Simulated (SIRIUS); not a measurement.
# Mg2Ge under changes of volume

One of the cells (21.621 Å³/atom); the others are scaled copies at fixed shape and fractional positions:

```
CELL_PARAMETERS angstrom
0.00000 3.18900 3.18900
3.18900 0.00000 3.18900
3.18900 3.18900 0.00000
ATOMIC_POSITIONS crystal
Ge 0.00000 0.00000 0.00000
Mg 0.75000 0.75000 0.75000
Mg 0.25000 0.25000 0.25000
```

- Program: SIRIUS 7.12.0
- Functional: PBEsol
- Potentials or basis: all-electron FP-LAPW
- Cutoff: 167 eV
- Basis: apw+lo standard
- k mesh: 7 × 7 × 7
- Occupations: fermi-dirac, width 0.05 eV
- Spin: no spin polarisation

```tsv
volume (Å³/atom)	energy over the lowest point (meV/atom)	gap on the mesh (eV)
20.324	?	?
20.756	3.67	0.19
21.188	0.40	0.21
21.621	0.00	0.22
22.053	2.34	0.24
22.486	7.16	0.25
22.918	14.43	0.27
```

Question: What does the run at 20.324 Å³/atom give?

Answer: Energy over the lowest point 10.60 meV/atom; gap on the mesh 0.17 eV.

Worked out: A Birch-Murnaghan fit of order 3 (a polynomial in V^(-2/3)) to the other rows has its minimum at 21.46 Å³/atom with B0 = V·E''(V) = 51 GPa (rough, since the energies scatter). It gives 9.97 meV/atom at 20.324 Å³/atom, against the run's 10.60. A straight line through the other rows of the gap, of slope 0.778 eV per unit of ln V, extrapolates to 0.17 eV, against the run's 0.17.

Energies are extrapolated to zero smearing.

Caveats: an odd mesh through Γ misses points on the zone boundary, where band edges often lie. Spin-orbit coupling on Ge is left out.

Time and hardware: 7 timed runs behind this (PBEsol equation of state; inputs of 3 atoms) took 40 to 45 s of wall time each (median 41 s), on one thread of Intel Xeon 6975P-C (Granite Rapids). The hosts were shared with other jobs.
